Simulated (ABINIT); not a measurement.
A run of ABINIT 10.8.3 (patched build) is set up as follows.

run.abi

```
# Datasets: ground state, then fixed potential
ndtset 2

# Pseudopotentials
pp_dirpath "./"
pseudos "Ti.upf, S.upf"

# Structure
acell 3*1.0
rprim
     6.4477455372     0.0000000000     0.0000000000
    -3.2238727686     5.5839114323     0.0000000000
     0.0000000000     0.0000000000    10.7619902797
ntypat 2
znucl 22 16
natom 3
typat 1 2 2
xred
     0.0000000000     0.0000000000     0.0000000000
     0.6666666667     0.3333333333     0.7500000000
     0.3333333333     0.6666666667     0.2500000000

# Plane-wave basis
ecut 42.0

# Exchange and correlation
ixc 11

# Bands and occupations
occopt 3
tsmear 0.00183747

# SCF cycle
nstep 100

# Output
iomode 3
prtwf 0
prteig 0
prtebands 0
prtden1 1

# Dataset 1
kptopt1 1
ngkpt1 9 9 5
nshiftk1 1
shiftk1 0.0 0.0 0.0
nband1 16
tolvrs1 1.0e-10

# Dataset 2: bands along G-M-K-G-A-L-H-A
iscf2 -2
getden2 1
nband2 22
nbdbuf2 4
tolwfr2 1.0e-11
kptopt2 -7
ndivsm2 6
prteig2 1
prtvol2 -3
kptbounds2
     0.0000000000     0.0000000000     0.0000000000
     0.5000000000     0.0000000000     0.0000000000
     0.3333333333     0.3333333333     0.0000000000
     0.0000000000     0.0000000000     0.0000000000
     0.0000000000     0.0000000000     0.5000000000
     0.5000000000     0.0000000000     0.5000000000
     0.3333333333     0.3333333333     0.5000000000
     0.0000000000     0.0000000000     0.5000000000
```

Potentials or basis: PseudoDojo NC SR PBE v0.5 standard.

Run with:

```bash
$ abinit run.abi > log 2>&1
```

What does it give for the largest force?

0.135 eV/Å.

Estimate the pressure.

0.4 GPa.

What does it give for the band gap on the k mesh?

None (metal or under the smearing width).

Stress tensor (GPa, compression positive):
```
0.05 0.00 0.00
0.00 0.05 0.00
0.00 0.00 1.06
```

Time and hardware: the PBE band structure behind this (3 atoms in its input) took 4.7 min of wall time on one thread of Arm Neoverse V2. The host was shared, so the time is rough.
